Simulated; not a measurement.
A run of the program:

input.yaml

```yaml
crystal:
  lattice:
    - [3.38, 0.0, 0.0]
    - [0.0, 3.79, 0.0]
    - [0.0, 0.0, 8.03]
  atoms:
    - { symbol: Ti, position: [0.5, 0.0, 0.878] }
    - { symbol: Ti, position: [0.0, 0.5, 0.122] }
    - { symbol: Cl, position: [0.0, 0.0, 0.68] }
    - { symbol: Cl, position: [0.5, 0.5, 0.32] }
    - { symbol: O, position: [0.0, 0.0, 0.065] }
    - { symbol: O, position: [0.5, 0.5, 0.935] }
kpoints:
  mp_grid: { grid: [8, 7, 4] }
  band_path:
    path:
      - [0.0, 0.0, 0.0]
      - [0.5, 0.0, 0.0]
      - [0.5, 0.5, 0.0]
      - [0.0, 0.5, 0.0]
      - [0.0, 0.0, 0.0]
      - [0.0, 0.0, 0.5]
      - [0.5, 0.0, 0.5]
      - [0.5, 0.5, 0.5]
    npoints: 10
scf:
  occupations: { method: fermi_dirac, width: 0.05 }
hamiltonian:
  xc: pbesol
  pseudopotentials: { kind: all_electron, lapw: { basis_error: 0.002 } }
output:
  forces: true
  stress: true
  eigenvalues: true
```

Potentials or basis: all-electron LAPW, scalar-relativistic.

Run with:

```console
$ dft run input.yaml --threads 4 --pin off --max-ram 12288MiB --backend cpu --events-out ev --progress --plain --runs-dir out
```

Hardware: 4 threads of Arm Neoverse V2 (shared host).

Estimate the wall time of this run.

It took 50 s on 4 threads of Arm Neoverse V2, on a shared host, peak memory 1.1 GiB. Counts: scf iterations 13, plane waves 1703, k points 60, bands 52.
